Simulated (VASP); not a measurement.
# MgTe (P6_3/mmc) in VASP: a series of runs, part 2 of 2

VASP 6.6.1. Earlier steps stand in the parts before.

## (3) Single point, PBEsol

Input file INCAR:

```
SYSTEM = MgTe
  PREC = Accurate
  ENCUT = 520
  EDIFF = 1E-7
  ISMEAR = 0
  SIGMA = 0.01
  LREAL = .FALSE.
  LASPH = .TRUE.
  NELM = 100
  ALGO = Normal
  ISIF = 2
  LWAVE = .FALSE.
  LCHARG = .TRUE.
  GGA = PS
  LELF = .TRUE.
  LVHAR = .TRUE.
  NBANDS = 16
```

Input file KPOINTS:

```
Automatic mesh
0
G
  4 4 3
  0 0 0
```

Input file POSCAR:

```
MgTe
1.0
    4.2142942200      0.0000000000      0.0000000000
   -2.1071471100      3.6496858500      0.0000000000
    0.0000000000      0.0000000000      6.8621117800
Mg Te
2 2
Direct
    0.0000000000      0.0000000000      0.5000000000
    0.0000000000      0.0000000000      0.0000000000
    0.3333333333      0.6666666667      0.2500000000
    0.6666666667      0.3333333333      0.7500000000
```

Potentials or basis: VASP PAW PBE potentials, release 64 (Mg, Te).

Run with:

```sh
$ cat potpaw_PBE.64/Mg/POTCAR potpaw_PBE.64/Te/POTCAR > POTCAR
$ mpirun -np 1 vasp_std > vasp.out
```

OUTCAR:

```text
SYSTEM = MgTe
   PREC = Accurate
   ENCUT = 520
   EDIFF = 1E-7
   ISMEAR = 0
   LREAL = .FALSE.
   LASPH = .TRUE.
   NELM = 100
   ISIF = 2
   GGA = PS

 ion  position               nearest neighbor table
   1  0.000  0.000  0.500-   3 2.98   4 2.98   4 2.98   3 2.98   4 2.98   3 2.98   2 3.43   2 3.43

   2  0.000  0.000  0.000-   3 2.98   4 2.98   4 2.98   3 2.98   4 2.98   3 2.98   1 3.43   1 3.43

   3  0.333  0.667  0.250-   1 2.98   2 2.98   1 2.98   2 2.98   1 2.98   2 2.98
   4  0.667  0.333  0.750-   1 2.98   2 2.98   1 2.98   2 2.98   1 2.98   2 2.98

  LATTYP: Found a hexagonal cell.
 ALAT       =     4.2142942200
[... 337 lines left out ...]
  -------------------------------------------------------------------------------------
  Total       -0.4530997     -0.4530997     -0.8556890      0.0000000     -0.0000000      0.0000000
  in kB       -6.8780639     -6.8780639    -12.9893794      0.0000000     -0.0000000      0.0000000
  external PRESSURE =      -8.9151691 kB  Pullay stress =       0.0000000 kB

 VOLUME and BASIS-vectors are now :
 -----------------------------------------------------------------------------
  energy-cutoff  :      520.00
  volume of cell :      105.55
      direct lattice vectors                 reciprocal lattice vectors
     4.214294220  0.000000000  0.000000000     0.237287657  0.136998093  0.000000000
    -2.107147110  3.649685850  0.000000000     0.000000000  0.273996185  0.000000000
     0.000000000  0.000000000  6.862111780     0.000000000  0.000000000  0.145727734

 POSITION                                       TOTAL-FORCE (eV/Angst)
 -----------------------------------------------------------------------------------
      0.00000      0.00000      3.43106        -0.000000      0.000000     -0.000000
      0.00000      0.00000      0.00000        -0.000000      0.000000     -0.000000
     -0.00000      2.43312      1.71553        -0.000000      0.000000     -0.000000
      2.10715      1.21656      5.14658         0.000000     -0.000000      0.000000
 -----------------------------------------------------------------------------------
    total drift:                                0.000000     -0.000000      0.000000

  FREE ENERGIE OF THE ION-ELECTRON SYSTEM (eV)
  ---------------------------------------------------
  free  energy   TOTEN  =       -13.7563502974 eV

  energy  without entropy=      -13.7563502974  energy(sigma->0) =      -13.75635030
```

OSZICAR:

```text
N       E                     dE             d eps       ncg     rms          rms(c)
DAV:   1     0.508869830382E+02    0.50887E+02   -0.54286E+03   256   0.775E+02
DAV:   2    -0.100987668068E+02   -0.60986E+02   -0.55156E+02   344   0.116E+02
DAV:   3    -0.141192013866E+02   -0.40204E+01   -0.39920E+01   352   0.318E+01
DAV:   4    -0.141782951379E+02   -0.59094E-01   -0.59091E-01   312   0.463E+00
DAV:   5    -0.141792746803E+02   -0.97954E-03   -0.97954E-03   368   0.545E-01    0.442E+00
DAV:   6    -0.138417248134E+02    0.33755E+00   -0.29975E-01   296   0.234E+00    0.296E+00
DAV:   7    -0.137608979195E+02    0.80827E-01   -0.24797E-01   328   0.212E+00    0.103E+00
DAV:   8    -0.137564688732E+02    0.44290E-02   -0.14808E-02   264   0.605E-01    0.346E-01
DAV:   9    -0.137563572618E+02    0.11161E-03   -0.69919E-04   360   0.153E-01    0.753E-02
DAV:  10    -0.137563522351E+02    0.50268E-05   -0.17495E-05   320   0.246E-02    0.392E-02
DAV:  11    -0.137563510389E+02    0.11961E-05   -0.10816E-05   328   0.160E-02    0.205E-02
DAV:  12    -0.137563506567E+02    0.38221E-06   -0.33289E-07   336   0.361E-03    0.946E-03
DAV:  13    -0.137563503314E+02    0.32538E-06   -0.93792E-08   192   0.139E-03    0.998E-04
DAV:  14    -0.137563502974E+02    0.33972E-07   -0.23133E-08   176   0.700E-04
   1 F= -.13756350E+02 E0= -.13756350E+02  d E =-.134123E-15
```

Run time: 12 s. Hardware: 1 thread of Intel Xeon Platinum 8488C (Sapphire Rapids), shared host; peak memory 0.22 GiB.

Results:

| Quantity | Value |
| --- | --- |
| Free energy | -13.7564 eV |
| Pressure | -0.9 GPa |
| Band gap on the k mesh | 1.41 eV, indirect (least direct gap 1.79 eV) |

Caveat: the k mesh is coarse (spacing up to 0.43 Å⁻¹), so the values aren't converged; the PAW data sets were made with another functional, which shifts forces and pressure a little; spin-orbit coupling is left out, which moves the levels of the heavy elements; an odd mesh through Γ misses points on the zone boundary, where band edges often lie.
